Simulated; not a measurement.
# BeCo: properties at the relaxed cell

The task here is to estimate one member of a computed series from the others.

Method: DFT PBE, scalar-relativistic, plane waves, PAW.

## The system as given

The structure is cubic, space group Pm-3m (No. 221). Conventional cell: a = 2.593 Å, b = 2.593 Å, c = 2.593 Å, α = 90.00°, β = 90.00°, γ = 90.00°. Be (site symmetry m-3m) has 8 Co at 2.25 Å as nearest neighbours. Co (site symmetry m-3m) is surrounded by 8 Be at 2.25 Å.

Coordinates:

```xyz
2
Lattice="2.5928 0.0000 0.0000 0.0000 2.5928 0.0000 0.0000 0.0000 2.5928" Properties=species:S:1:pos:R:3 pbc="T T T"
Be    0.0000    0.0000    0.0000
Co    1.2964    1.2964    1.2964
```

It is the result of an earlier relaxation at this level (volume 8.72 Å³/atom; gap on the mesh: none (metal), site moments up to 0.4 μB).

The first run:

Input file input.yaml:

```yaml
crystal:
  lattice:
    - [2.5928034964, 0.0, 0.0]
    - [0.0, 2.5928034964, 0.0]
    - [0.0, 0.0, 2.5928034964]
  atoms:
    - { symbol: Be, position: [0.0, 0.0, 0.0] }
    - { symbol: Co, position: [0.5, 0.5, 0.5], spin: 0.47 }
basis:
  ecutwfc: 420
kpoints:
  mp_grid: { grid: [16, 16, 16] }
  band_path:
    path:
      - [[0.0, 0.0, 0.0], [0.0, 0.5, 0.0], [0.5, 0.5, 0.0], [0.0, 0.0, 0.0], [0.5, 0.5, 0.5], [0.0, 0.5, 0.0]]
      - [[0.5, 0.5, 0.5], [0.5, 0.5, 0.0]]
    npoints: 14
hamiltonian:
  xc: pbe
scf:
  occupations: { method: gaussian, width: 0.1 }
  n_extra_bands: 6
output:
  forces: true
  stress: true
  eigenvalues: true
  populations: true
  dos: { projected: true, de: 0.02, nscf_kmesh: { grid: [24, 24, 24] } }
  bader: true
  write_density: true
  write_potential: true
  elf: true
  volumetric_format: npy
magnetization:
  spin_polarized: true
checkpoint:
  read: start.run
  write: ck
  compress: false
  write_wavefunctions: false
  write_every: 100000
```

On the command line:

```bash
dft run input.yaml --threads 1 --pin off --max-ram 2560MiB --backend cpu --events-out ev --progress --plain --runs-dir out
```

Among the steps run: Bands, states and charges; Back to the database's cell; The cell scaled to 0.97 of its volume; The cell scaled to 1.03 of its volume; Volume × 0.94; Point at V/V0 = 1.06; Point at V/V0 = 0.91; The cell scaled to 1.10 of its volume; Point at V/V0 = 0.88.

One of the session's tables, all rows but one given; the rest of the session is left out.

It belongs to the step «Energy against volume». 

| volume (Å³/atom) | energy above the lowest point (meV/atom) | pressure (GPa) | largest moment (μB) |
| --- | --- | --- | --- |
| 7.669 | 96.8 | 33.07 | 0.32 |
| 7.931 | ? | ? | ? |
| 8.192 | 21.7 | 13.99 | 0.38 |
| 8.454 | 5.1 | 6.47 | 0.41 |
| 8.715 | 0.0 | 0.02 | 0.43 |
| 8.977 | 4.6 | -5.50 | 0.45 |
| 9.238 | 17.6 | -10.24 | 0.46 |
| 9.587 | 46.0 | -15.50 | 0.49 |

**Question.** Estimate the row for volume (Å³/atom) = 7.931.

Worked estimate for «energy above the lowest point (meV/atom)». A straight line through the neighbours (7.669, 96.8) and (8.192, 21.7) gives 96.8 + (21.7 − 96.8) × (7.931 − 7.669) / (8.192 − 7.669) = 59.2; a parabola fitted to 3 rows on both sides gives 52.2.

**Answer.** energy above the lowest point (meV/atom): 51.5; pressure (GPa): 22.78; largest moment (μB): 0.35. In «energy above the lowest point (meV/atom)» the line misses by +7.7 and the parabola by +0.7.

Limits of these values: Warnings in the runs' records: stability check not made.

Time and hardware: 10 of the runs behind this (inputs of 2 atoms) took 9.3 to 54 s of wall time each (median 13 s), on one thread of Arm Neoverse N1 (where recorded). Among them: PBE single point (8 runs), 9.3 to 14 s each; PBE cell relaxation, 54 s. Each time covers all that its run computed. Some hosts were shared, and the program was a development build.
